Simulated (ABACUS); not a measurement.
Crystal: SiO2.

```
Si O
1.0
    -2.62334    4.77675    4.44167
     2.62334   -4.77675    4.44167
     2.62334    4.77675   -4.44167
Si O
4 8
Direct
  0.26034 0.84494 0.41540
  0.07045 0.15506 0.91540
  0.73966 0.15506 0.58460
  0.92955 0.84494 0.08460
  0.50000 0.00000 0.50000
  0.00000 0.00000 0.00000
  0.79318 0.00000 0.29318
  0.20682 0.50000 0.20682
  0.20682 0.00000 0.70682
  0.79318 0.50000 0.79318
  0.86931 0.11931 0.75000
  0.13069 0.88069 0.25000
```

The cell comes from a database or a generator and needn't be the stable form of this composition.

* Program: ABACUS 3.10.1
* Task: single point
* Functional: PBE
* Potentials or basis: PseudoDojo NC SR 0.4.1 PBE standard
* Cutoff: 1361 eV
* Density cutoff: 5442 eV
* Basis: DZP LCAO (the cutoffs set its grid)
* k mesh: 6 × 6 × 6
* Occupations: fermi-dirac, width 0.05 eV
* Spin: no spin polarisation

On this cell: pressure 6.3 GPa; largest force 0.792 eV/Å; band gap on the k mesh 6.91 eV, direct.

The same run follows on a disturbed copy (atoms moved at random, drawn with an rms of 0.05 Å):

```
CELL_PARAMETERS angstrom
-2.62334 4.77675 4.44167
2.62334 -4.77675 4.44167
2.62334 4.77675 -4.44167
ATOMIC_POSITIONS crystal
Si 0.26835 0.84113 0.41156
Si 0.06608 0.16565 0.93407
Si 0.74147 0.15830 0.58588
Si 0.92381 0.84350 0.08355
O 0.49914 0.99780 0.50734
O 0.00095 0.99867 0.00178
O 0.79438 0.00930 0.29516
O 0.20407 0.50435 0.21151
O 0.21178 0.99551 0.70778
O 0.77696 0.48992 0.78542
O 0.87319 0.13084 0.76377
O 0.12852 0.88807 0.25302
```

**Question.** What does the disturbed cell give?

**Answer.** The energy moves by +52.7 meV/atom; pressure 6.3 GPa; largest force 5.329 eV/Å; band gap on the k mesh 6.38 eV, indirect (least direct gap 6.39 eV).

Forces on the atoms (eV/Å):
```
Si   3.183 -3.356 -2.646
Si  -3.863 -0.051  2.905
Si  -0.992  1.264 -1.504
Si  -1.377  1.160 -0.558
O   -0.415  1.890  3.382
O   -0.070  0.277 -0.857
O    0.654 -0.879 -0.693
O   -0.777  1.415 -0.385
O    1.649 -0.260 -0.958
O    2.562 -0.793  1.650
O   -0.144 -1.953 -0.596
O   -0.410  1.287  0.260
```

Stress tensor (GPa, compression positive):
```
 5.23 -0.66  3.46
-0.66  4.76  0.02
 3.46  0.02  8.96
```

Caveats: the atomic orbitals were generated for these runs and aren't a published set; the basis of atomic orbitals isn't converged, which shifts pressures, moduli and gaps.

A k mesh can miss the band edges.

Run times: of two timed runs behind this (PBE single point; inputs of 12 atoms), the shorter took 26 s of wall time and the longer 40 s, on 4 MPI ranks of Intel Xeon Platinum 8488C (Sapphire Rapids). Launch command: `OMP_NUM_THREADS=1 mpirun -np 4 abacus > log`. The hosts were shared with other jobs.
